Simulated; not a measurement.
## Settings compared: Cu3SbSe4

The command:

```bash
dft run input.yaml --threads 1 --pin off --max-ram 2560MiB --backend cpu --events-out ev --progress --plain --runs-dir out
```

input.yaml:

```yaml
crystal:
  lattice:
    - [0.0, 5.684274, 0.0]
    - [5.684274, 0.0, 0.0]
    - [2.842137, 2.842137, -5.663288]
  atoms:
    - { symbol: Cu, position: [0.5, 0.5, 0.0] }
    - { symbol: Sb, position: [0.0, 0.0, 0.0] }
    - { symbol: Se, position: [0.61081, 0.61081, 0.26258] }
    - { symbol: Se, position: [0.38919, 0.87339, 0.73742] }
    - { symbol: Se, position: [0.12661, 0.12661, 0.26258] }
    - { symbol: Se, position: [0.87339, 0.38919, 0.73742] }
    - { symbol: Cu, position: [0.75, 0.25, 0.5] }
    - { symbol: Cu, position: [0.25, 0.75, 0.5] }
  symmetry: { tolerance: 0.0003 }
kpoints:
  mp_grid: { grid: [4, 4, 4], shift: [0, 0, 0] }
magnetization:
  spin_polarized: false
scf:
  occupations: { method: fermi_dirac, width: 0.0831 }
hamiltonian:
  pseudopotentials: { kind: paw }
  xc: r2scan
basis:
  ecutwfc: 500
output:
  forces: true
  stress: true
  eigenvalues: true
```

Origin of the cell: a database entry, scaled a little.

Output of this run (shortened):

```
Pseudopotentials: kind: paw
Pseudopotential: Cu, paw, valence charge 19, recommended cutoff 500 eV (meta_gga), Cu.paw
Pseudopotential: Sb, paw, valence charge 15, recommended cutoff 500 eV (meta_gga), Sb.paw
Pseudopotential: Se, paw, valence charge 16, recommended cutoff 500 eV (meta_gga), Se.paw
Functional definition: r2SCAN
  exchange = r2scan_x(k0 = k0, k1 = k1, a1 = a1)
  correlation = r2scan_c
Crystal: 8 atoms, lattice volume = 182.986 Å³
Basis set: ecut = 500 eV, 4661 PW (Γ), exchange–correlation on 180×180×216 points (64 copies of the dense FFT grid, shifted against one another)
Bands: 82, of which v1, the nominal top of the filled ones, is band 68 counted from 1 (67 counted from 0)
Symmetry: 8 space group operations
[… 11 lines left out …]
Initial density: superposition of atomic densities (neutral atoms: chi_scale 0, normalization atom), corrected by the library's trained network
Functional: x = r2scan, c = r2scan; τ floored in thin density (d = 2e-4 eV/Å³)
SCF iter   1: F=—  HF=-48307.260655 eV  Δρ=2.57e-2  dr2=8.33e-1  dr2_τ=1.35e-2  defer=24
SCF iter   2: F=—  HF=-48307.258125 eV  Δρ=1.62e-2  dr2=2.63e-1  dr2_τ=5.00e-3  defer=67
SCF iter   3: F=—  HF=-48307.170984 eV  Δρ=7.51e-3  dr2=7.06e-2  dr2_τ=4.66e-4  defer=67
SCF iter   4: F=—  HF=-48307.160704 eV  Δρ=2.11e-3  dr2=7.63e-3  dr2_τ=1.11e-4  defer=67
SCF iter   5: F=—  HF=-48307.159388 eV  Δρ=3.18e-4  dr2=8.74e-5  dr2_τ=1.71e-6  defer=67
SCF iter   6: F=—  HF=-48307.159592 eV  Δρ=3.95e-4  dr2=1.69e-4  dr2_τ=1.35e-6  defer=67
SCF iter   7: F=—  HF=-48307.159575 eV  Δρ=1.15e-4  dr2=1.71e-5  dr2_τ=1.84e-7  defer=67
SCF iter   8: F=—  HF=-48307.159572 eV  Δρ=3.36e-5  dr2=1.27e-6  dr2_τ=1.74e-8  defer=67
SCF iter   9: F=-48307.159573 eV  HF=-48307.159573 eV  Δρ=4.14e-6  dr2=1.74e-8  dr2_τ=7.22e-10
SCF 1 converged in 9 iterations: F = -48307.159573 eV  dr2 = 1.74e-8
SCF converged after 9 iterations
Free energy (F): -48307.159573 eV
Harris-Foulkes:  -48307.159573 eV  (|F-HF|=1.50e-8)
Internal energy: -48307.132342 eV  (E = F + TS)
E sigma→0 (E₀):  -48307.145957 eV
Entropy (-TS):   -0.027230 eV (-3.404 meV/atom)
Fermi energy:    8.909135 eV
--- Per-component energies (eV) ---
  E_band       = -3331.545287
  E_kinetic    = 1578.202291
  E_local      = -28200.003241  (includes V_loc(G=0)·N_el)
  E_nonlocal   = -801.031398
  E_hartree    = 13064.821159
  E_xc         = -766.275265
  E_vxc        = -891.130605  (∫ρ·V_xc dr)
  E_paw        = -17362.797784  (= ΣΔE_a)
  E_vpaw       = -1200.855762  (= ΣTr[D̂ρ^β])
  E_aug_tail   = -0.000395  (compensation charges beyond the density's cutoff)
  E_vtau       = 53.625897  (kinetic-family band-sum trace: ∫τ·v_τ [+ j·A + Jᵃ·Aᵃ] dr)
  E_ewald      = -15812.591341
  E_core_change = -7.456368  (= ΣΔE_core)
  E_smearing   = -0.027230  (= −TS)
  Σ components = -48307.159573   (vs F -48307.159573, Δ=0.00e0)
--- Forces (eV/Å), atoms counted from 1 ---
  atom   1  Cu     0.000000     0.000000     0.000000
[… 2 lines left out …]
  atom   4  Se    -0.325852     0.325852     0.244750
  atom   5  Se     0.325852     0.325852    -0.244750
  atom   6  Se     0.325852    -0.325852     0.244750
  atom   7  Cu     0.000000    -0.000000    -0.000000
  atom   8  Cu    -0.000000     0.000000     0.000000
  max |Σ_I F_I| component: 5.81e-17 eV/Å
--- Stress (GPa, compression-positive) ---
       -0.195113       0.000000       0.000000
        0.000000      -0.195113       0.000000
        0.000000       0.000000      -0.151045
  P = ⅓ Tr σ = -0.1804 GPa (-1.804 kbar)
```

The same input was run again with these changes:

1. `scf.initial_density.chi_scale` default → 0.0
2. `scf.eigensolver.kind` default → davidson; `scf.n_extra_bands` default → 1
3. `scf.eigensolver.kind` default → davidson; `basis.precision` default → f64
4. `kpoints.mp_grid.grid` [4, 4, 4] → [4, 3, 5]; `scf.max_iter` default → 50

```
 run        end  SCF iterations  P (GPa)  max force component (eV/Å)  moment (μB)  ΔE(σ→0) (meV/atom)
base  converged               9    -0.18                       0.326            –                   0
   1  converged              15    -0.18                       0.326            –                0.00
   2  converged              10    -0.18                       0.326            –                0.00
   3  converged              10    -0.18                       0.326            –                0.00
   4  converged               9    -0.21                       0.309            –                0.47
```

Energies are compared only where functional, datasets, charge and starting cell are the same.


Run 4: the k mesh keeps only part of the crystal's symmetry.

The base run took 25 s on 1 thread of Intel(R) Xeon(R) 6975P-C (Granite Rapids), with other jobs on the host, peak memory 0.99 GiB, from the program's own first density.
